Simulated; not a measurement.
# NiS (P6_3/mmc): settings compared

The runs below take NiS through relaxation of cell and atoms, single point, with PBE+D3(BJ), PBE+D4, PBE.

Program: an electronic-structure code. These are calculated values, not measurements. Logs are shortened: lines on timing, memory, paths and dates and some standing lists are left out, and cuts for length are marked.

**1. Starting point**

It takes space group P6_3/mmc (No. 194, hexagonal). The conventional cell has a = 3.425 Å, b = 3.425 Å, c = 5.340 Å, α = 90.00°, β = 90.00°, γ = 120.00°. Ni (site symmetry -3m) has 6 S at 2.39 Å and 2 Ni at 2.67 Å as nearest neighbours. S (site symmetry -6m2) is surrounded by 6 Ni at 2.39 Å.

**2. Relaxation of cell and atoms, PBE+D3(BJ), collinear spin, ferromagnetic start**

The input, input.yaml:

```yaml
crystal:
  lattice:
    - [3.425, 0.0, 0.0]
    - [-1.7125, 2.966137008, 0.0]
    - [0.0, 0.0, 5.34]
  atoms:
    - { symbol: Ni, position: [0.0, 0.0, 0.5], spin: 1.0 }
    - { symbol: Ni, position: [0.0, 0.0, 0.0], spin: 1.0 }
    - { symbol: S, position: [0.6666666667, 0.3333333333, 0.75] }
    - { symbol: S, position: [0.3333333333, 0.6666666667, 0.25] }
hamiltonian:
  xc: pbe
  pseudopotentials: { kind: paw }
  dispersion: d3bj
magnetization:
  spin_polarized: true
kpoints:
  mp_grid: { grid: [9, 9, 5] }
scf:
  occupations: { method: fermi_dirac, width: 0.05 }
output:
  forces: true
  stress: true
  write_density: true
  write_potential: true
  elf: true
  volumetric_format: npy
relax:
  f_tol: 0.01
  max_steps: 40
  cell: { stress_tol: 0.05 }
```

Potentials or basis: built-in PAW.

Command:

```console
> dft run input.yaml --threads 2 --pin off --max-ram 5632MiB --backend cpu --events-out ev --progress --plain --runs-dir out
```

Output:

```text
Warning: RAYON_NUM_THREADS=2 ignored (pool sized by the plan → 2); use --threads N
Engine: dft, x86_64-unknown-linux-gnu
Pseudopotentials: kind: paw
Pseudopotential: Ni, paw, valence charge 18, recommended cutoff 420 eV (normal), Ni.paw
Pseudopotential: S, paw, valence charge 6, recommended cutoff 420 eV (normal), S.paw
Functional definition: PBE
  parameter kappa = 0.804
  parameter beta = 0.06672455060314922
  exchange = pbe_x(kappa = kappa, mu = beta*pi^2/3)
  correlation = pbe_c(beta = beta)
Crystal: 4 atoms, lattice volume = 54.249 Å³
Basis set: ecut = 420 eV, 1085 PW (Γ), exchange–correlation on 48×48×72 points (8 copies of the dense FFT grid, shifted against one another)
Bands: 30, of which v1, the nominal top of the filled ones, is band 24 counted from 1 (23 counted from 0)
Symmetry: 24 space group operations
Space group: P63/mmc (ITA 194), of the structure as read, at distance tolerance 3.8e-5 Å
Magnetic group: BNS 194.263 (UNI 1493), of the structure as read, at distance tolerance 3.8e-5 Å
k-points: 36 of 405
Non-local potential: Ni, projectors of the file, l = 0: 3, l = 1: 2, l = 2: 3, l = 3: 1
Non-local potential: S, projectors of the file, l = 0: 2, l = 1: 2, l = 2: 2
PAW form: soft (Blöchl's): semilocal exchange-correlation on the pseudo side does not see the compensation charge
PAW one-centre angular grid: Ni, 590 points (default); XC on 64 Gauss nodes
PAW one-centre angular grid: S, 110 points (default); XC on 64 Gauss nodes
Initial density: superposition of atomic densities (chi_scale 0.1, normalization cell)
Starting moments: Σ|m| = 2 μB on 2 of 4 sites
Initial wavefunctions: pseudopotential atomic-orbital guess
Functional: x = pbe(κ = 0.804, μ = 0.2195149727645171), c = pbe(β = 0.06672455060314922)
iter 1 solved again at ethr=8.29e-4 eV; its pass at ethr=3.10e-3 eV (dr2=3.98e-1 eV) is discarded
SCF iter   1: F=—  HF=-13482.794400 eV  |F-HF|=—  |Δ(HF+E_count)|=         —  Δρ=3.61e-2 (↑1.64e-2 ↓3.61e-2)  dr2=3.98e-1  dr2_m=9.35e-2  M=1.823 μB ∫|m|=1.826 μB  β_m=0.30  ethr=8.29e-4  ⟨swp⟩=1.0  Hψ=11132  notcnv=0
Mixer restart at iter 1: flushing history
preconditioner: auto → Kerker (q_TF=auto, 2.673 Å⁻¹)  [metal: Δε(μ)=0.005 eV  Ē_g=8.229 eV  σ=0.050 eV  W_gap=0.02  n_scr=22 (ndim 8)  ℏωp=28.5 eV  f_vac=0.000  D(μ)=3.50/eV (n_scr^D=34)]
spin=Collinear: Kerker preconditioning applied to the charge; magnetization (m = ρ↑ − ρ↓) channel mixes plain (no charge-response kernel on spin).
SCF iter   2: F=—  HF=-13483.915374 eV  |F-HF|=—  |Δ(HF+E_count)|=    1.12e0  Δρ=3.46e-2 (↑1.18e-2 ↓3.46e-2)  dr2=4.60e-1  dr2_m=1.07e-1  M=1.675 μB ∫|m|=1.679 μB  β_m=0.65  ethr=8.28e-4  ⟨swp⟩=2.0  Hψ=2523  notcnv=0
SCF iter   3: F=—  HF=-13485.582731 eV  |F-HF|=—  |Δ(HF+E_count)|=    1.67e0  Δρ=2.90e-2 (↑9.72e-3 ↓2.90e-2)  dr2=3.70e-1  dr2_m=1.50e-1  M=1.430 μB ∫|m|=1.436 μB  β_m=0.82  ethr=8.28e-4  ⟨swp⟩=2.5  Hψ=3601  notcnv=0
SCF iter   4: F=—  HF=-13486.390531 eV  |F-HF|=—  |Δ(HF+E_count)|=   8.08e-1  Δρ=4.65e-2 (↑1.04e-2 ↓4.65e-2)  dr2=1.23e0  dr2_m=1.87e-1  M=0.911 μB ∫|m|=0.928 μB  β_m=0.35  ethr=7.70e-4  ⟨swp⟩=2.6  Hψ=4348  notcnv=0  defer=15  recentre
SCF iter   5: F=—  HF=-13485.941152 eV  |F-HF|=—  |Δ(HF+E_count)|=   4.49e-1  Δρ=1.65e-2 (↑1.65e-2 ↓1.36e-2)  dr2=6.67e-2  dr2_m=7.18e-2  M=1.106 μB ∫|m|=1.112 μB  β_m=0.61  ethr=7.70e-4  ⟨swp⟩=2.8  Hψ=3916  notcnv=0  defer=15
SCF iter   6: F=—  HF=-13486.354753 eV  |F-HF|=—  |Δ(HF+E_count)|=         —  Δρ=2.89e-2 (↑2.89e-2 ↓1.65e-2)  dr2=6.42e-2  dr2_m=2.52e-1  M=0.243 μB ∫|m|=0.274 μB  β_m=0.85  ethr=1.39e-4  ⟨swp⟩=2.8  Hψ=4259  notcnv=0  defer=12
Mixer restart at iter 6: flushing history
SCF iter   7: F=—  HF=-13486.369999 eV  |F-HF|=—  |Δ(HF+E_count)|=   1.52e-2  Δρ=2.21e-2 (↑4.64e-3 ↓2.21e-2)  dr2=2.20e-1  dr2_m=4.54e-2  M=0.121 μB ∫|m|=0.138 μB  β_m=0.93  ethr=1.34e-4  ⟨swp⟩=2.5  Hψ=4310  notcnv=0  defer=12
SCF iter   8: F=—  HF=-13486.513790 eV  |F-HF|=—  |Δ(HF+E_count)|=   1.44e-1  Δρ=2.68e-2 (↑2.68e-2 ↓1.86e-2)  dr2=6.29e-1  dr2_m=9.17e-3  M=0.069 μB ∫|m|=0.078 μB  β_m=0.68  ethr=1.34e-4  ⟨swp⟩=3.0  Hψ=5340  notcnv=0  defer=13  recentre
SCF iter   9: F=—  HF=-13486.335534 eV  |F-HF|=—  |Δ(HF+E_count)|=   1.78e-1  Δρ=2.25e-3 (↑9.83e-4 ↓2.25e-3)  dr2=4.86e-3  dr2_m=2.64e-4  M=0.019 μB ∫|m|=0.023 μB  β_m=0.78  ethr=1.34e-4  ⟨swp⟩=2.9  Hψ=4552  notcnv=0  defer=13
SCF iter  10: F=—  HF=-13486.334347 eV  |F-HF|=—  |Δ(HF+E_count)|=   1.19e-3  Δρ=7.35e-4 (↑7.35e-4 ↓6.43e-4)  dr2=5.99e-4  dr2_m=1.97e-6  M=0.002 μB ∫|m|=0.003 μB  β_m=0.89  ethr=1.01e-5  ⟨swp⟩=2.0  Hψ=3392  notcnv=0  defer=10
SCF iter  11: F=—  HF=-13486.334529 eV  |F-HF|=—  |Δ(HF+E_count)|=   1.82e-4  Δρ=4.25e-4 (↑4.25e-4 ↓2.56e-4)  dr2=1.63e-4  dr2_m=4.44e-6  M=0.002 μB ∫|m|=0.002 μB  β_m=0.95  ethr=1.25e-6  ⟨swp⟩=2.3  Hψ=2961  notcnv=0  defer=10
SCF iter  12: F=—  HF=-13486.334534 eV  |F-HF|=—  |Δ(HF+E_count)|=   5.21e-6  Δρ=4.44e-5 (↑4.44e-5 ↓2.57e-5)  dr2=1.60e-6  dr2_m=3.05e-7  M=0.000 μB ∫|m|=0.001 μB  β_m=0.97  ethr=3.39e-7  ⟨swp⟩=2.1  Hψ=2861  notcnv=0  defer=10
SCF iter  13: F=—  HF=-13486.334535 eV  |F-HF|=—  |Δ(HF+E_count)|=   1.23e-6  Δρ=1.70e-5 (↑1.70e-5 ↓5.58e-6)  dr2=1.70e-7  dr2_m=3.38e-8  M=-0.000 μB ∫|m|=0.000 μB  β_m=0.99  ethr=3.34e-9  ⟨swp⟩=2.1  Hψ=3526  notcnv=0  defer=10
SCF iter  14: F=—  HF=-13486.334535 eV  |F-HF|=—  |Δ(HF+E_count)|=   5.10e-8  Δρ=8.56e-6 (↑8.56e-6 ↓3.63e-6)  dr2=6.50e-8  dr2_m=3.69e-9  M=-0.000 μB ∫|m|=0.000 μB  β_m=0.97  ethr=3.55e-10  ⟨swp⟩=2.1  Hψ=2849  notcnv=0  defer=10
[... 74 lines left out ...]
SCF iter   4: F=—  HF=-13486.393174 eV  |F-HF|=—  |Δ(HF+E_count)|=   4.16e-8  Δρ=1.21e-5 (↑1.21e-5 ↓1.21e-5)  dr2=1.13e-7  dr2_m=7.16e-14  M=-0.000 μB ∫|m|=0.000 μB  β_m=0.50  ethr=5.85e-9  ⟨swp⟩=1.4  Hψ=2232  notcnv=0
SCF iter   5: F=—  HF=-13486.393176 eV  |F-HF|=—  |Δ(HF+E_count)|=   1.16e-6  Δρ=6.31e-6 (↑6.31e-6 ↓6.31e-6)  dr2=8.95e-8  dr2_m=1.72e-14  M=-0.000 μB ∫|m|=0.000 μB  β_m=0.73  ethr=2.35e-10  ⟨swp⟩=2.4  Hψ=3028  notcnv=0
SCF iter   6: F=—  HF=-13486.393176 eV  |F-HF|=—  |Δ(HF+E_count)|=   8.55e-7  Δρ=6.34e-6 (↑6.34e-6 ↓6.34e-6)  dr2=8.24e-8  dr2_m=2.79e-15  M=-0.000 μB ∫|m|=0.000 μB  β_m=0.78  ethr=1.86e-10  ⟨swp⟩=2.0  Hψ=3326  notcnv=0
SCF iter   7: F=—  HF=-13486.393177 eV  |F-HF|=—  |Δ(HF+E_count)|=   2.88e-7  Δρ=1.31e-6 (↑1.31e-6 ↓1.31e-6)  dr2=3.63e-9  dr2_m=1.51e-16  M=0.000 μB ∫|m|=0.000 μB  β_m=0.87  ethr=1.72e-10  ⟨swp⟩=2.4  Hψ=3850  notcnv=0
SCF iter   8: F=—  HF=-13486.393177 eV  |F-HF|=—  |Δ(HF+E_count)|=   1.54e-8  Δρ=2.52e-7 (↑2.51e-7 ↓2.52e-7)  dr2=1.23e-10  dr2_m=3.38e-17  M=0.000 μB ∫|m|=0.000 μB  β_m=0.83  ethr=7.56e-12  ⟨swp⟩=2.1  Hψ=3894  notcnv=0
SCF iter   9: F=—  HF=-13486.393177 eV  |F-HF|=—  |Δ(HF+E_count)|=  2.73e-10  Δρ=3.73e-8 (↑3.69e-8 ↓3.73e-8)  dr2=2.33e-12  dr2_m=1.69e-17  M=0.000 μB ∫|m|=0.000 μB  β_m=0.91  ethr=1.00e-12  ⟨swp⟩=2.0  Hψ=3122  notcnv=0
SCF iter  10: F=-13486.393177 eV  HF=-13486.393177 eV  |F-HF|=5.46e-12  |Δ(HF+E_count)|=  3.64e-12  Δρ=1.89e-8 (↑1.89e-8 ↓1.88e-8)  dr2=5.90e-13  dr2_m=1.28e-18  M=0.000 μB ∫|m|=0.000 μB  ethr=1.00e-12  ⟨swp⟩=4.0  Hψ=8811  notcnv=0
the starting moments were not kept: the SCF closed with an absolute magnetisation of 2.3e-9 μB, where they sum to 2 μB in size (2 sites). That is at most 0.1 of that sum. Measured as dr2_m measures the in/out step, that magnetisation stands 4.8e-18 eV from none, at or under the dr2_threshold of 4.0e-11 eV: it is no larger than a step whose dr2_m would equal this threshold.
SCF 6 converged in 10 iterations: F = -13486.393177 eV  dr2 = 5.90e-13
relax step   6: F+E_penalty+E_count = -13486.39317677 eV  Δ(F+E_penalty+E_count) = +7.623e-4 eV  max|allowed force component| = 1.874e-16 eV/Å  Δτ_max = 0.0000 Å  P = +0.015 GPa  Ω = 51.798 Å³  stress off target by 2.16e-2 GPa  SCF on the basis re-selected at this cell (its energy is not comparable with the rows above)  (10 SCF iters)
basis re-selected at this cell: Δ(F+E_penalty+E_count) = +7.623e-4 eV, ΔP = +0.017 GPa vs the last step (what re-selecting the basis moved, of the pressure what is left beyond the Pulay correction that the steps carried, after the strain that the cell walked since its last selection, with what the two solves' SCF thresholds leave and, on support functions, any second-order correction that the steps lacked; it is no measure of the basis error at this ecutwfc). This SCF's stress stands 2.16e-2 GPa from its target on what of the cell is left free (relax.cell.stress_tol is 5.00e-2 GPa) and its largest allowed force component is 1.87e-16 eV/Å (relax.f_tol is 1.00e-2 eV/Å): within both
SCF converged after 10 iterations
Magnetization: 0.0000 μB (24.0000 up, 24.0000 down)
Absolute magnetization: 0.0000 μB (∫|ρ↑−ρ↓|, with the PAW one-centre terms)
Spin contamination: 0.0000 ħ² per cell (⟨S²⟩ above its minimum at these occupations)
Per-site moments (μB) at R_I (Å): [(8.530723431776985e-10, 0.9699339494145411), (8.530721702949644e-10, 0.9699339494145408), (2.0329526287970553e-10, 0.9699339494145408), (2.0329553181789995e-10, 0.9699339494145411)]
Free energy (F): -13486.393177 eV
Harris-Foulkes:  -13486.393177 eV  (|F-HF|=5.46e-12)
Internal energy: -13486.370102 eV  (E = F + TS)
E sigma→0 (E₀):  -13486.381640 eV
Entropy (-TS):   -0.023075 eV (-5.769 meV/atom)
Fermi energy:    13.913317 eV
--- Per-component energies (eV) ---
  E_band       = -660.058730
  E_kinetic    = 783.226908
  E_local      = -8869.220124  (includes V_loc(G=0)·N_el)
  E_nonlocal   = 1339.794257
  E_hartree    = 3778.325785
  E_xc         = -364.394928
  E_vxc        = -394.637481  (∫ρ·V_xc dr)
  E_paw        = -4468.651866  (= ΣΔE_a)
  E_vpaw       = -1075.874814  (= ΣTr[D̂ρ^β])
  E_aug_tail   = 0.000864  (compensation charges beyond the density's cutoff)
  E_ewald      = -5683.704603
  E_disp       = -1.746397  (pairwise vdW)
  E_smearing   = -0.023075  (= −TS)
  E_closure    = -0.000000  (closes the sum)
  Σ components = -13486.393177   (vs F -13486.393177, Δ=0.00e0)
--- Forces (eV/Å), atoms counted from 1 ---
  atom   1  Ni     0.00000000    -0.00000000     0.00000000
  atom   2  Ni    -0.00000000     0.00000000     0.00000000
  atom   3  S      0.00000000    -0.00000000     0.00000000
  atom   4  S      0.00000000     0.00000000    -0.00000000
  max |Σ_I F_I| component: 1.85e-17 eV/Å
--- Stress (GPa, compression-positive) ---
        0.011016      -0.000000      -0.000000
        0.000000       0.011016       0.000000
       -0.000000       0.000000       0.021577
  P = ⅓ Tr σ = 0.0145 GPa (0.145 kbar)
--- Band table (eV; the first three rows and the last of 72) ---
  k-point 0 ↑: bands = ["-89.5700", "-89.5627", "-50.0443", "-49.9819", "-49.9819", "-49.9740", "-49.9740", "-49.9611", "-2.2760", "0.3212", "5.8524", "8.7699", "8.7699", "10.4684", "11.2157", "11.2157", "11.4462", "11.4462", "12.1715", "12.1715", "12.3942", "12.3942", "13.1268", "13.5683", "15.4965", "15.4965", "17.3254", "18.6293", "20.4471", "20.4471"]
  k-point 1 ↑: bands = ["-89.5693", "-89.5634", "-50.0364", "-49.9811", "-49.9811", "-49.9748", "-49.9748", "-49.9691", "-2.1058", "-0.0753", "6.4928", "8.9070", "8.9070", "10.4201", "10.7815", "10.7815", "11.3003", "11.3003", "12.1018", "12.1018", "12.5203", "13.0870", "13.0870", "13.2414", "15.3420", "15.3420", "17.7455", "19.2113", "20.5121", "20.5121"]
  k-point 2 ↑: bands = ["-89.5675", "-89.5652", "-50.0156", "-49.9899", "-49.9792", "-49.9792", "-49.9767", "-49.9767", "-1.6144", "-0.8732", "7.9744", "9.3105", "9.3105", "9.6062", "9.9548", "9.9548", "11.5310", "11.5310", "11.8369", "11.8369", "12.0926", "12.5764", "14.0677", "14.0677", "14.8621", "14.8621", "18.7260", "19.6067", "20.8235", "20.8235"]
  k-point 35 ↓: bands = ["-89.5673", "-89.5650", "-50.0151", "-49.9895", "-49.9820", "-49.9820", "-49.9795", "-49.9795", "0.2619", "0.2619", "7.0194", "7.0748", "7.0748", "7.9104", "9.4582", "9.4582", "11.7187", "11.8098", "11.8098", "12.0676", "12.4109", "12.4109", "12.6680", "12.6680", "15.1688", "15.1688", "19.3306", "19.8545", "19.8545", "20.9952"]
--- Relaxed structure (5 steps of the walk, 5 accepted, 1 SCFs on fresh bases) ---
  F+E_penalty+E_count = -13486.39317677 eV   max|allowed force component| = 1.874e-16 eV/Å   (the final SCF, on the basis selected at the relaxed cell)
  cell:  # Å, volume = 51.7975 Å³
    - [3.407815173839674, 1.7279682696426828e-33, -2.904148352340644e-34]
    - [-1.703907586919837, 2.9512545119472406, -2.225869795261782e-18]
    - [-4.075134885039132e-34, -4.007281077953041e-18, 5.150227001608676]
  atoms:
    - { symbol: Ni, position: [9.62964972193618e-35, 9.62964972193618e-35, 0.5000000000000001] }
    - { symbol: Ni, position: [2.4088764021382754e-35, -2.8555082271437395e-35, -2.4044069218317554e-35] }
    - { symbol: S, position: [0.6666666666666667, 0.33333333333333337, 0.7500000000000001] }
    - { symbol: S, position: [0.33333333333333337, 0.6666666666666667, 0.25000000000000006] }
```

It took 51 s on 2 threads of Intel Xeon at 2.50GHz (Skylake/Cascade Lake), shared host; peak memory 0.45 GiB.

What came out:

```yaml
Free_energy: -13486.3932 eV
Relaxed_volume: 12.95 Å³/atom
Relaxed_cell: a = 3.408 Å, b = 3.408 Å, c = 5.150 Å, α = 90.00°, β = 90.00°, γ = 120.00°
Space_group_after_relaxing_to_0.05_Å: P6_3/mmc (No. 194)
Energy_gained_by_relaxing: 14.7 meV/atom
Ionic_steps: 6
Pressure_after_relaxing: 0.0 GPa
Band_gap_on_the_k_mesh: none (metal or under the smearing width)
Net_moment: 0.00 μB per cell
Absolute_moment: 0.00 μB per cell
```

The path:
```
step  energy change (eV)  largest force (eV/Å)  volume (Å³)
   1              0.0000                0.0000        54.25
   2             -0.0452                0.0000        52.96
   3             -0.0593                0.0000        51.70
   4             -0.0594                0.0000        51.77
   5             -0.0594                0.0000        51.80
   6             -0.0586                0.0000        51.80
```

Final structure:
```cif
data_structure
_symmetry_space_group_name_H-M 'P 1'
_symmetry_Int_Tables_number 1
_cell_length_a 3.4078
_cell_length_b 3.4078
_cell_length_c 5.1502
_cell_angle_alpha 90.000
_cell_angle_beta 90.000
_cell_angle_gamma 120.000
_cell_volume 51.80
loop_
_atom_site_label
_atom_site_type_symbol
_atom_site_fract_x
_atom_site_fract_y
_atom_site_fract_z
_atom_site_occupancy
Ni1 Ni 0.00000 0.00000 0.50000 1
Ni2 Ni 0.00000 0.00000 0.00000 1
S1 S 0.66667 0.33333 0.75000 1
S2 S 0.33333 0.66667 0.25000 1
```

Caveat: the plane-wave basis is chosen anew once the cell has moved, so the energies of steps on either side of that aren't comparable; pairwise dispersion overbinds metals, which lowers pressure and volume; the starting moments weren't kept. With open d or f shells a metallic result of PBE can be an artefact of self-interaction; +U or a hybrid may open a gap.

**3. Relaxation of cell and atoms, PBE+D4, collinear spin, ferromagnetic start**

input.yaml: that of step 2 with these lines changed.

```diff
@@ -13,3 +13,3 @@
   pseudopotentials: { kind: paw }
-  dispersion: d3bj
+  dispersion: d4
 magnetization:
```

Potentials or basis: built-in PAW.

Command:

```console
> dft run input.yaml --threads 2 --pin off --max-ram 5632MiB --backend cpu --events-out ev --progress --plain --runs-dir out
```

Run time: 43 s. Hardware: 2 threads of Intel Xeon at 2.50GHz (Skylake/Cascade Lake), shared host; peak memory 0.44 GiB.

It converged, with:

```yaml
Free_energy: -13486.4744 eV
Relaxed_volume: 13.01 Å³/atom
Relaxed_cell: a = 3.406 Å, b = 3.406 Å, c = 5.179 Å, α = 90.00°, β = 90.00°, γ = 120.00°
Space_group_after_relaxing_to_0.05_Å: P6_3/mmc (No. 194)
Energy_gained_by_relaxing: 12.3 meV/atom
Ionic_steps: 5
Pressure_after_relaxing: 0.0 GPa
Band_gap_on_the_k_mesh: none (metal or under the smearing width)
Net_moment: 0.00 μB per cell
Absolute_moment: 0.00 μB per cell
```

The path:
```tsv
step	energy change (eV)	largest force (eV/Å)	volume (Å³)
1	0.0000	0.0000	54.25
2	-0.0404	0.0000	53.00
3	-0.0500	0.0000	51.99
4	-0.0500	0.0000	52.04
5	-0.0494	0.0000	52.04
```

Final structure:
```cif
data_structure
_symmetry_space_group_name_H-M 'P 1'
_symmetry_Int_Tables_number 1
_cell_length_a 3.4063
_cell_length_b 3.4063
_cell_length_c 5.1791
_cell_angle_alpha 90.000
_cell_angle_beta 90.000
_cell_angle_gamma 120.000
_cell_volume 52.04
loop_
_atom_site_label
_atom_site_type_symbol
_atom_site_fract_x
_atom_site_fract_y
_atom_site_fract_z
_atom_site_occupancy
Ni1 Ni 0.00000 0.00000 0.50000 1
Ni2 Ni 0.00000 0.00000 0.00000 1
S1 S 0.66667 0.33333 0.75000 1
S2 S 0.33333 0.66667 0.25000 1
```

Levels at points of the mesh, in eV from the Fermi level:
Spin up:
```tsv
k point	band 22	band 23	band 24	band 25	band 26	band 27
(0.00, 0.00, 0.00)	-1.52	-0.82	-0.37	1.58	1.58	3.46
```
Spin down:
```csv
k point,band 21,band 22,band 23,band 24,band 25,band 26,band 27,band 28
"(0.00, 0.00, 0.00)",-1.52,-1.52,-0.82,-0.37,1.58,1.58,3.46,4.68
```

Caveat: the plane-wave basis is chosen anew once the cell has moved, so the energies of steps on either side of that aren't comparable; pairwise dispersion overbinds metals, which lowers pressure and volume; the starting moments weren't kept.

(Continued in part 2 of 2.)
